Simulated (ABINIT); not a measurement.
# ZrO2 (Fm-3m) in ABINIT: settings compared

The runs below take ZrO2 through equation of state, band structure, with WC, HCTH407.

All numbers are computed with ABINIT 10.8.3 (patched build); they aren't measurements. Logs are shortened: lines on timing, memory, paths and dates and some standing lists are left out, and cuts for length are marked. The log counts tension as positive stress, the text compression.

### Step 1. The structure

It takes space group Fm-3m (No. 225, cubic). Conventional cell: a = 5.090 Å, b = 5.090 Å, c = 5.090 Å, α = 90.00°, β = 90.00°, γ = 90.00°. Zr (site symmetry m-3m) is surrounded by 8 O at 2.20 Å. O (site symmetry -43m) is surrounded by 4 Zr at 2.20 Å.

Measurements of this composition are mostly on another form, of space group No. 14.

### Step 2. Equation of state, WC

Contents of run.abi:

```
# Datasets: one volume each
ndtset 7
getwfk -1
scalecart1 3*0.9795861087
scalecart2 3*0.9864848297
scalecart3 3*0.9932883884
scalecart4 3*1.0000000000
scalecart5 3*1.0066227096
scalecart6 3*1.0131594038
scalecart7 3*1.0196128224

# Pseudopotentials
pp_dirpath "./"
pseudos "Zr.GGA_PBE-JTH.xml, O.GGA_PBE-JTH.xml"

# Structure
acell 3*1.0
rprim
     0.0000000000     4.8094903812     4.8094903812
     4.8094903812     0.0000000000     4.8094903812
     4.8094903812     4.8094903812     0.0000000000
ntypat 2
znucl 40 8
natom 3
typat 1 2 2
xred
     0.0000000000     0.0000000000     0.0000000000
     0.7500000000     0.7500000000     0.7500000000
     0.2500000000     0.2500000000     0.2500000000

# Plane-wave basis
ecut 23.0
pawecutdg 45.0

# k points
kptopt 1
ngkpt 9 9 9
nshiftk 1
shiftk 0.0 0.0 0.0

# Exchange and correlation
ixc 23

# Bands and occupations
nband 16
occopt 3
tsmear 0.05 eV

# SCF cycle
nstep 100
tolvrs 1.0e-9

# Output
iomode 3
prtwf 1
prtden 0
prteig 0
prtebands 0
enunit 1
```

Potentials or basis: JTH PAW PBE v2.0.

Command:

```sh
$ abinit run.abi > log 2>&1
```

run.abo:

```text
.Version 10.8.3 of ABINIT
 DATASET    1 : space group Fm -3 m (#225); Bravais cF (face-center cubic)
================================================================================
 Values of the parameters that define the memory need for DATASET  1.
     intxc =       0    ionmov =       0      iscf =      17    lmnmax =      18
     lnmax =       6     mgfft =      30  mpssoang =       3    mqgrid =    3001
     natom =       3  nloc_mem =       2    nspden =       1   nspinor =       1
    nsppol =       1      nsym =      48    n1xccc =       1    ntypat =       2
    occopt =       3   xclevel =       2
       mpw =        1118          nfft =       27000          nkpt =          35
 PAW method is used; the additional fine FFT grid is defined by:
   mgfftf=        45    nfftf =     91125
================================================================================
================================================================================
[... 71 lines left out ...]
 DATASET    7 : space group Fm -3 m (#225); Bravais cF (face-center cubic)
================================================================================
 Values of the parameters that define the memory need for DATASET  7.
     intxc =       0    ionmov =       0      iscf =      17    lmnmax =      18
     lnmax =       6     mgfft =      30  mpssoang =       3    mqgrid =    3001
     natom =       3  nloc_mem =       2    nspden =       1   nspinor =       1
    nsppol =       1      nsym =      48    n1xccc =       1    ntypat =       2
    occopt =       3   xclevel =       2
       mpw =        1261          nfft =       27000          nkpt =          35
 PAW method is used; the additional fine FFT grid is defined by:
   mgfftf=        45    nfftf =     91125
================================================================================
================================================================================

--------------------------------------------------------------------------------
------------- Echo of variables that govern the present computation ------------
--------------------------------------------------------------------------------
 -outvars: echo values of preprocessed input variables --------
            acell      1.0000000000E+00  1.0000000000E+00  1.0000000000E+00 Bohr
              amu      9.12240000E+01  1.59994000E+01
             ecut      2.30000000E+01 Hartree
           enunit           1
           getwfk          -1
              ixc          23
           jdtset        1    2    3    4    5    6    7
         kptrlatt        9    0    0      0    9    0      0    0    9
          kptrlen1     5.99651861E+01
          kptrlen2     6.03874900E+01
          kptrlen3     6.08039686E+01
          kptrlen4     6.12148187E+01
          kptrlen5     6.16202267E+01
          kptrlen6     6.20203692E+01
          kptrlen7     6.24154141E+01
            natom           3
            nband          16
           ndtset           7
            ngfft          30      30      30
          ngfftdg          45      45      45
             nkpt          35
            nstep         100
             nsym          48
           ntypat           2
           occopt           3
        pawecutdg      4.50000000E+01 Hartree
         pawxcdev           0
           prtden           0
        prtebands           0
           prteig           0
            rprim1     0.0000000000E+00  4.7113099673E+00  4.7113099673E+00
                       4.7113099673E+00  0.0000000000E+00  4.7113099673E+00
                       4.7113099673E+00  4.7113099673E+00  0.0000000000E+00
            rprim2     0.0000000000E+00  4.7444892996E+00  4.7444892996E+00
                       4.7444892996E+00  0.0000000000E+00  4.7444892996E+00
                       4.7444892996E+00  4.7444892996E+00  0.0000000000E+00
            rprim3     0.0000000000E+00  4.7772109498E+00  4.7772109498E+00
                       4.7772109498E+00  0.0000000000E+00  4.7772109498E+00
                       4.7772109498E+00  4.7772109498E+00  0.0000000000E+00
            rprim4     0.0000000000E+00  4.8094903812E+00  4.8094903812E+00
                       4.8094903812E+00  0.0000000000E+00  4.8094903812E+00
                       4.8094903812E+00  4.8094903812E+00  0.0000000000E+00
            rprim5     0.0000000000E+00  4.8413422393E+00  4.8413422393E+00
                       4.8413422393E+00  0.0000000000E+00  4.8413422393E+00
                       4.8413422393E+00  4.8413422393E+00  0.0000000000E+00
            rprim6     0.0000000000E+00  4.8727804072E+00  4.8727804072E+00
                       4.8727804072E+00  0.0000000000E+00  4.8727804072E+00
                       4.8727804072E+00  4.8727804072E+00  0.0000000000E+00
            rprim7     0.0000000000E+00  4.9038180619E+00  4.9038180619E+00
                       4.9038180619E+00  0.0000000000E+00  4.9038180619E+00
                       4.9038180619E+00  4.9038180619E+00  0.0000000000E+00
          spgroup         225
           tolvrs      1.00000000E-09
           tsmear      1.83746611E-03 Hartree
            typat      1  2  2
           useylm           1
           xangst1     0.0000000000E+00  0.0000000000E+00  0.0000000000E+00
                       3.7396767998E+00  3.7396767998E+00  3.7396767998E+00
                       1.2465589333E+00  1.2465589333E+00  1.2465589333E+00
           xangst2     0.0000000000E+00  0.0000000000E+00  0.0000000000E+00
                       3.7660134196E+00  3.7660134196E+00  3.7660134196E+00
                       1.2553378065E+00  1.2553378065E+00  1.2553378065E+00
           xangst3     0.0000000000E+00  0.0000000000E+00  0.0000000000E+00
                       3.7919867469E+00  3.7919867469E+00  3.7919867469E+00
                       1.2639955823E+00  1.2639955823E+00  1.2639955823E+00
           xangst4     0.0000000000E+00  0.0000000000E+00  0.0000000000E+00
                       3.8176090561E+00  3.8176090561E+00  3.8176090561E+00
                       1.2725363520E+00  1.2725363520E+00  1.2725363520E+00
           xangst5     0.0000000000E+00  0.0000000000E+00  0.0000000000E+00
                       3.8428919722E+00  3.8428919722E+00  3.8428919722E+00
                       1.2809639907E+00  1.2809639907E+00  1.2809639907E+00
           xangst6     0.0000000000E+00  0.0000000000E+00  0.0000000000E+00
                       3.8678465152E+00  3.8678465152E+00  3.8678465152E+00
[... 10 lines left out ...]
            xcart3     0.0000000000E+00  0.0000000000E+00  0.0000000000E+00
                       7.1658164247E+00  7.1658164247E+00  7.1658164247E+00
                       2.3886054749E+00  2.3886054749E+00  2.3886054749E+00
            xcart4     0.0000000000E+00  0.0000000000E+00  0.0000000000E+00
                       7.2142355718E+00  7.2142355718E+00  7.2142355718E+00
                       2.4047451906E+00  2.4047451906E+00  2.4047451906E+00
            xcart5     0.0000000000E+00  0.0000000000E+00  0.0000000000E+00
                       7.2620133590E+00  7.2620133590E+00  7.2620133590E+00
                       2.4206711197E+00  2.4206711197E+00  2.4206711197E+00
            xcart6     0.0000000000E+00  0.0000000000E+00  0.0000000000E+00
                       7.3091706108E+00  7.3091706108E+00  7.3091706108E+00
                       2.4363902036E+00  2.4363902036E+00  2.4363902036E+00
            xcart7     0.0000000000E+00  0.0000000000E+00  0.0000000000E+00
                       7.3557270928E+00  7.3557270928E+00  7.3557270928E+00
                       2.4519090309E+00  2.4519090309E+00  2.4519090309E+00
             xred      0.0000000000E+00  0.0000000000E+00  0.0000000000E+00
                       7.5000000000E-01  7.5000000000E-01  7.5000000000E-01
                       2.5000000000E-01  2.5000000000E-01  2.5000000000E-01
            znucl       40.00000    8.00000

================================================================================

 chkinp: Checking input parameters for consistency, jdtset=   1.

 chkinp: Checking input parameters for consistency, jdtset=   2.
[... 40 lines left out ...]
 getcut: wavevector=  0.0000  0.0000  0.0000  ngfft=  45  45  45
         ecut(hartree)=     45.000   => boxcut(ratio)=   2.18688

--- Pseudopotential description ------------------------------------------------
- pspini: atom type   1  psp file is ./Zr.GGA_PBE-JTH.xml
 Pseudopotential format is: paw10
 basis_size (lnmax)=  6 (lmn_size= 18), orbitals=   0   0   1   1   2   2
 Spheres core radius: rc_sph= 2.22030268
 Shapefunction is BESSEL type: shapef(r,l)=aa(1,l)*jl(q(1,l)*r)+aa(2,l)*jl(q(2,l)*r)
 Radius for shape functions =  2.22030268
 Compensation charge density is not taken into account in XC energy/potential

- pspini: atom type   2  psp file is ./O.GGA_PBE-JTH.xml
 Pseudopotential format is: paw10
 basis_size (lnmax)=  4 (lmn_size=  8), orbitals=   0   0   1   1
 Spheres core radius: rc_sph= 1.41465230
 Shapefunction is SIN type: shapef(r)=[sin(pi*r/rshp)/(pi*r/rshp)]**2
 Radius for shape functions =  1.20231231
 Compensation charge density is not taken into account in XC energy/potential

   5.94797163E+02                                ecore*ucvol(ha*bohr**3)
--------------------------------------------------------------------------------

================================================================================

--- !BeginCycle
iteration_state: {dtset: 1, }
solver: {iscf: 17, nstep: 100, nline: 4, wfoptalg: 10, }
tolerances: {tolvrs: 1.00E-09, }
...
[... 1275 lines left out ...]
-Cartesian components of stress tensor (GPa)         [Pressure= -1.6239E+01 GPa]
- sigma(1 1)=  1.62391988E+01  sigma(3 2)=  0.00000000E+00
- sigma(2 2)=  1.62391988E+01  sigma(3 1)=  0.00000000E+00
- sigma(3 3)=  1.62391988E+01  sigma(2 1)=  0.00000000E+00

== END DATASET(S) ==============================================================
================================================================================

 -outvars: echo values of variables after computation  --------
            acell      1.0000000000E+00  1.0000000000E+00  1.0000000000E+00 Bohr
           etotal1    -8.0014774902E+01
           etotal2    -8.0016304593E+01
           etotal3    -8.0016942887E+01
           etotal4    -8.0016774538E+01
           etotal5    -8.0015881257E+01
           etotal6    -8.0014334789E+01
           etotal7    -8.0012204358E+01
            fcart1    -7.4417698940E-32 -7.4417698940E-32  1.4883539788E-31
                       1.4883539788E-31  1.4883539788E-31 -2.9767079576E-31
                      -7.4417698940E-32 -7.4417698940E-32  1.4883539788E-31
            fcart2    -1.6626887646E-31  1.2932023725E-31  1.8474319607E-32
                       3.3253775292E-31 -7.0202414505E-31  8.4981870190E-31
                      -1.6626887646E-31  5.7270390780E-31 -8.6829302151E-31
            fcart3     2.9356446718E-31 -2.9356446718E-31  2.9356446718E-31
                      -3.6695558397E-32  3.6695558397E-32 -3.6695558397E-32
                      -2.5686890878E-31  2.5686890878E-31 -2.5686890878E-31
            fcart4    -1.3121737942E-30  2.9159417649E-31  8.7478252948E-31
[... 52 lines left out ...]
           xangst3     0.0000000000E+00  0.0000000000E+00  0.0000000000E+00
                       3.7919867469E+00  3.7919867469E+00  3.7919867469E+00
                       1.2639955823E+00  1.2639955823E+00  1.2639955823E+00
           xangst4     0.0000000000E+00  0.0000000000E+00  0.0000000000E+00
                       3.8176090561E+00  3.8176090561E+00  3.8176090561E+00
                       1.2725363520E+00  1.2725363520E+00  1.2725363520E+00
           xangst5     0.0000000000E+00  0.0000000000E+00  0.0000000000E+00
                       3.8428919722E+00  3.8428919722E+00  3.8428919722E+00
                       1.2809639907E+00  1.2809639907E+00  1.2809639907E+00
           xangst6     0.0000000000E+00  0.0000000000E+00  0.0000000000E+00
                       3.8678465152E+00  3.8678465152E+00  3.8678465152E+00
                       1.2892821717E+00  1.2892821717E+00  1.2892821717E+00
           xangst7     0.0000000000E+00  0.0000000000E+00  0.0000000000E+00
                       3.8924831445E+00  3.8924831445E+00  3.8924831445E+00
                       1.2974943815E+00  1.2974943815E+00  1.2974943815E+00
             xred      0.0000000000E+00  0.0000000000E+00  0.0000000000E+00
                       7.5000000000E-01  7.5000000000E-01  7.5000000000E-01
                       2.5000000000E-01  2.5000000000E-01  2.5000000000E-01
 Calculation completed.
```

Wall time 2.5 min (1 thread of Arm Neoverse V1, shared host); peak memory 0.16 GiB.

Results:

| Property | Result |
| --- | --- |
| Equilibrium volume | 10.83 Å³/atom |
| Bulk modulus | 254 GPa |
| Pressure derivative of the bulk modulus | 4.2 |

Energy against volume, from the lowest point:
```tsv
volume (Å³/atom)	energy (meV/atom)
10.331	19.66
10.551	5.79
10.770	0.00
10.990	1.53
11.210	9.63
11.430	23.66
11.650	42.98
```

Caveat: pressures at fixed basis lie under the slope of the energies; the PAW data sets were made with another functional, which shifts forces and pressure a little.

### Step 3. Band structure, HCTH407

Contents of run.abi:

```
# Datasets: ground state, then fixed potential
ndtset 2

# Pseudopotentials
pp_dirpath "./"
pseudos "Zr.GGA_PBE-JTH.xml, O.GGA_PBE-JTH.xml"

# Structure
acell 3*1.0 Angstrom
rprim
     0.0000000000     2.5450727058     2.5450727058
     2.5450727058     0.0000000000     2.5450727058
     2.5450727058     2.5450727058     0.0000000000
ntypat 2
znucl 40 8
natom 3
typat 1 2 2
xcart
     0.0000000000     0.0000000000     0.0000000000
     3.8176090587     3.8176090587     3.8176090587
     1.2725363529     1.2725363529     1.2725363529 Angstrom

# Plane-wave basis
ecut 23.0
pawecutdg 45.0

# Exchange and correlation
ixc 27

# Bands and occupations
occopt 3
tsmear 0.00183747

# SCF cycle
nstep 100

# Output
iomode 3
prtwf 0
prteig 0
prtebands 0
prtden1 1

# Dataset 1
kptopt1 1
ngkpt1 9 9 9
nshiftk1 1
shiftk1 0.0 0.0 0.0
nband1 16
tolvrs1 1.0e-9

# Dataset 2: bands along G-X-W-K-G-L-U-W-L-K
iscf2 -2
getden2 1
nband2 20
nbdbuf2 2
tolwfr2 1.0e-12
kptopt2 -9
ndivsm2 8
prteig2 1
kptbounds2
     0.0000000000     0.0000000000     0.0000000000
     0.5000000000     0.0000000000     0.5000000000
     0.5000000000     0.2500000000     0.7500000000
     0.3750000000     0.3750000000     0.7500000000
     0.0000000000     0.0000000000     0.0000000000
     0.5000000000     0.5000000000     0.5000000000
     0.6250000000     0.2500000000     0.6250000000
     0.5000000000     0.2500000000     0.7500000000
     0.5000000000     0.5000000000     0.5000000000
     0.3750000000     0.3750000000     0.7500000000
```

Potentials or basis: JTH PAW PBE v2.0.

Command:

```sh
$ abinit run.abi > log 2>&1
```

Run time: 82 s. Hardware: 1 thread of Arm Neoverse V1, shared host; peak memory 0.16 GiB.

Results (log left out):

| Quantity | Value |
| --- | --- |
| Free energy | -2183.3586 eV |
| Pressure | 2.1 GPa |
| Band gap on the k mesh | 3.48 eV, indirect (least direct gap 3.94 eV) |
| Band gap along the path | 3.43 eV, indirect (least direct gap 3.94 eV) |
| Valence electrons inside the program's atomic spheres | Zr 8.88; O 4.67 |

Levels at the corners of the path, in eV from the valence-band top:
```
point  band 8  band 9  band 10  band 11  band 12  band 13  band 14  band 15  band 16  band 17
    Γ   -5.15   -5.15    -0.51    -0.51    -0.51     3.43     3.43     7.34     9.16     9.16
    X   -3.09   -3.09    -1.51    -1.51     0.00     3.99     4.74     5.72     7.13     7.13
    W   -4.53   -2.35    -2.35    -1.38    -0.20     4.56     4.61     6.18     6.18     7.26
    K   -3.52   -3.01    -2.19    -1.21    -0.33     4.16     4.76     6.07     6.57     7.39
    Γ   -5.15   -5.15    -0.51    -0.51    -0.51     3.43     3.43     7.34     9.16     9.16
    L   -4.13   -2.41    -2.41    -1.62    -1.62     4.04     4.04     5.94     8.30     8.30
    U   -3.52   -3.01    -2.19    -1.21    -0.33     4.16     4.76     6.07     6.57     7.39
    W   -4.53   -2.35    -2.35    -1.38    -0.20     4.56     4.61     6.18     6.18     7.26
    L   -4.13   -2.41    -2.41    -1.62    -1.62     4.04     4.04     5.94     8.30     8.30
    K   -3.52   -3.01    -2.19    -1.21    -0.33     4.16     4.76     6.07     6.57     7.39
```

Caveat: the PAW data sets were made with another functional, which shifts forces and pressure a little.
